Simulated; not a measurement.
A first try at a convergence test of the k-point mesh of TiHgO₃, space group Pm-3m, using the program's Python interface.

`kconv_tihgo3.py`
```python
import dft as az

FUNCTIONAL = "PBEsol"
CUTOFF_EV = 120
FILLING = "fermi_dirac"
WIDTH_EV = 0.01
MAX_ITERATIONS = 95


def main() -> None:
    structure = (
        az.Lattice.of((3.92131, 0.0, 0.0), (0.0, 3.92131, 0.0), (0.0, 0.0, 3.92131))
        .atom("Ti", (0.5, 0.5, 0.5))
        .atom("Hg", (0.0, 0.0, 0.0))
        .atom("O", (0.5, 0.5, 0.0))
        .atom("O", (0.5, 0.0, 0.5))
        .atom("O", (0.0, 0.5, 0.5))
    )

    setup = (
        structure.calculation()
        .functional(FUNCTIONAL)
        .basis(CUTOFF_EV)
        .occupations(FILLING, width=WIDTH_EV)
        .scf(max_iterations=MAX_ITERATIONS)
        .forces()
        .stress()
    )

    rows = []
    for value in [1.0, 0.6, 0.4, 0.3]:
        data = setup.kpoints(spacing=value).run(threads=1).report
        rows.append((value, data["free_energy_ev"] / len(data["lattice"]["sites"]), data["n_iterations"], sum(data["stress_gpa"][i][i] for i in range(3)) / 3, max(abs(f) for row in data["forces_ev_ang"] for f in row), data["n_kpoints"]))

    print("spacing (1/A)   F/atom (eV)    iterations       P (GPa)  max component (eV/A)      k-points")
    for row in rows:
        print(f"{str(row[0]):>12s}  {row[1]:12.5f}  {row[2]:12d}  {row[3]:12.3f}  {row[4]:20.4f}  {row[5]:12d}")

    for row in rows[:-1]:
        shift = 1000 * (row[1] - rows[-1][1])
        print(f"{row[0]}: {shift:+.2f} meV/atom" + ("  (within 2 meV)" if abs(shift) < 2 else ""))


if __name__ == "__main__":
    main()
```

```console
$ python kconv_tihgo3.py
DeckWarning: basis.ecutwfc = 120 eV is below the records' recommended 420 eV, and the density's cutoff is lower with it unless basis.ecutrho_ratio is high enough to keep the records' density cutoff: compare with a run at a higher cutoff
spacing (1/A)   F/atom (eV)    iterations       P (GPa)  max component (eV/A)      k-points
         1.0   -3502.46519            18       -18.859                0.0000             4
         0.6   -3506.64757            22       -43.072                0.0000             4
         0.4   -3504.81991            12       -16.570                0.0000            10
         0.3   -3504.42760            13       -29.931                0.0000            20
1.0: +1962.41 meV/atom
0.6: -2219.97 meV/atom
0.4: -392.31 meV/atom
```
(Warnings from the package without file and line.)

The script ran to its end, but the result can't be trusted. Why?

The fault: the plane-wave cutoff is far below what the potentials need. Mended:

```diff
--- before
+++ after
@@ -3,3 +3,2 @@
 FUNCTIONAL = "PBEsol"
-CUTOFF_EV = 120
 FILLING = "fermi_dirac"
@@ -22,3 +21,3 @@
         .functional(FUNCTIONAL)
-        .basis(CUTOFF_EV)
+        .basis(41 * az.Ry)
         .occupations(FILLING, width=WIDTH_EV)
```

With that change:

```console
$ python kconv_tihgo3.py
spacing (1/A)   F/atom (eV)    iterations       P (GPa)  max component (eV/A)      k-points
         1.0   -3565.02184            12        -4.768                0.0000             4
         0.6   -3565.11886             6        -7.700                0.0000             4
         0.4   -3565.13308             6        -8.020                0.0000            10
         0.3   -3565.13437             7        -7.908                0.0000            20
1.0: +112.52 meV/atom
0.6: +15.51 meV/atom
0.4: +1.29 meV/atom  (within 2 meV)
```

Caveats:
- Spin is left out of this run.
- Forces vanish by symmetry here and test nothing.
- Pressure is positive in compression.
- Spin-orbit coupling, which matters for elements this heavy, is left out.
- At these settings the cell as given stands under about -8 GPa, so it isn't at this functional's equilibrium volume.
- This cell is a computed structure, which may not be the phase found in nature.
- Shifts are counted from the finest mesh, which is itself no proven limit.
- Hardware and time: 7.3 s on 1 thread of Arm Neoverse V1 (shared host), peak memory 0.44 GiB.

(Lines on the test bed's own set-up are left out of the output.)
